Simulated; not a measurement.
AgI under changes of volume

One of the cells (33.902 Å³/atom); the others are scaled copies at fixed shape and fractional positions:

```
CELL_PARAMETERS angstrom
0.00000 3.23650 3.23650
3.23650 0.00000 3.23650
3.23650 3.23650 0.00000
ATOMIC_POSITIONS crystal
I 0.75000 0.75000 0.75000
Ag 0.00000 0.00000 0.00000
```

Measurements of this composition are mostly on another form, of space group No. 229.

- Program: an electronic-structure code
- Functional: LDA
- Potentials or basis: built-in PAW
- Cutoff: 420 eV (not typed: the program's choice for these potentials)
- k mesh: 7 × 7 × 7
- Occupations: fermi-dirac, width 0.05 eV
- Spin: no spin polarisation

```tsv
volume (Å³/atom)	energy over the lowest point (meV/atom)	pressure (GPa)
31.868	0.00	0.1
32.546	1.20	-0.7
33.224	5.72	-1.4
33.902	13.15	-2.1
34.580	23.12	-2.6
35.258	?	?
35.936	49.40	-3.5
```

Question: What does the run at 35.258 Å³/atom give?

Answer: Energy over the lowest point 35.29 meV/atom; pressure -3.1 GPa.

Worked out: A Birch-Murnaghan fit of order 3 (a polynomial in V^(-2/3)) to the other rows has its minimum at 31.98 Å³/atom with B0 = V·E''(V) = 41 GPa and B' = 5.3. It gives 35.30 meV/atom at 35.258 Å³/atom, against the run's 35.29, and -dE/dV = -3.1 GPa, against -3.1.

Energies are extrapolated to zero smearing.

Caveats: the PAW data sets come from PBE, with cores solved anew for the run's functional, which leaves a small shift of forces and pressure.

Cost: 7 timed runs behind this (LDA single point; inputs of 2 atoms) took 5.1 to 11 s of wall time each (median 6.7 s), on 2 threads of Intel Xeon at 2.5 GHz (Skylake/Cascade Lake). Launch command: `dft run input.yaml --threads 2 --pin off --max-ram 5632MiB --backend cpu --events-out ev --progress --plain --runs-dir out`. The hosts were shared with other jobs. The program was a development build.
